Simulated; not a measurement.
**SrH4O3 — ¹⁷O NMR of the central transition**

Cell: a Materials Project structure (computed, not necessarily an observed phase), taken as it stands.

```
CELL_PARAMETERS angstrom
3.66407 0.00000 0.00000
0.00000 6.62148 0.00000
-0.00256 0.00000 6.12274
ATOMIC_POSITIONS crystal
Sr 0.99911 0.75098 0.37014
Sr 0.00089 0.25098 0.62986
H 0.78811 0.82758 0.87852
H 0.20710 0.82872 0.87861
H 0.21189 0.32758 0.12148
H 0.79290 0.32872 0.12139
H 0.49463 0.59758 0.03083
H 0.50537 0.09758 0.96917
H 0.50130 0.60171 0.70516
H 0.49870 0.10171 0.29484
O 0.99736 0.87592 0.78621
O 0.00264 0.37592 0.21379
O 0.49832 0.74178 0.05677
O 0.50168 0.24178 0.94323
O 0.49992 0.53534 0.56429
O 0.50008 0.03534 0.43571
```

Atom numbers follow the list; atoms alike are taken as one site, whose name carries the number of the first.

Computed with an electronic-structure code: DFT, r2SCAN, plane waves and PAW, scalar-relativistic, 500 eV cutoff, Γ-centred 7×4×4 k-points, Fermi–Dirac smearing 0.02 eV.

¹⁷O has I = 5/2 and Q = -25.58 mb (Pyykkö 2018); at 18.8 T its Larmor frequency is ν₀ = 108.6 MHz. Only the quadrupole interaction is simulated: positions count from each site's isotropic chemical shift, and J coupling is left out, as are shift anisotropy and dipolar coupling, which fast spinning averages.

Task: Simulate the second-order pattern (fast magic-angle spinning, Gaussian broadening 0.3 kHz) of site O15 (1 H at 0.97 Å; also 4 Sr at 2.61–2.66 Å).

Result: The calculation gives C_Q = -8.28 MHz and η = 0.08, so ν_Q = 1.24 MHz and the centre of gravity lies at -35.0 ppm (-3.79 kHz).

```tsv
offset (kHz)	height
-9.870	0
-9.573	1
-9.275	5
-8.977	5
-8.679	6
-8.381	6
-8.083	6
-7.786	6
-7.488	6
-7.190	7
-6.892	7
-6.594	7
-6.296	14
-5.999	56
-5.701	81
-5.403	59
-5.105	48
-4.807	44
-4.510	41
-4.212	40
-3.914	40
-3.616	40
-3.318	41
-3.020	42
-2.723	45
-2.425	50
-2.127	58
-1.829	78
-1.531	100
-1.233	58
-0.936	6
-0.638	0
```

At O15 V_zz points along its bond to H (within 1°).

Time and hardware: the run behind this (16 atoms in its input) needed 1.9 min of wall time on one thread of Arm Neoverse V1. The command was `dft run input.yaml --threads 1 --pin off --max-ram 2560MiB --backend cpu --events-out ev --progress --plain --runs-dir out`. The host was shared with other jobs. The program was a development build.
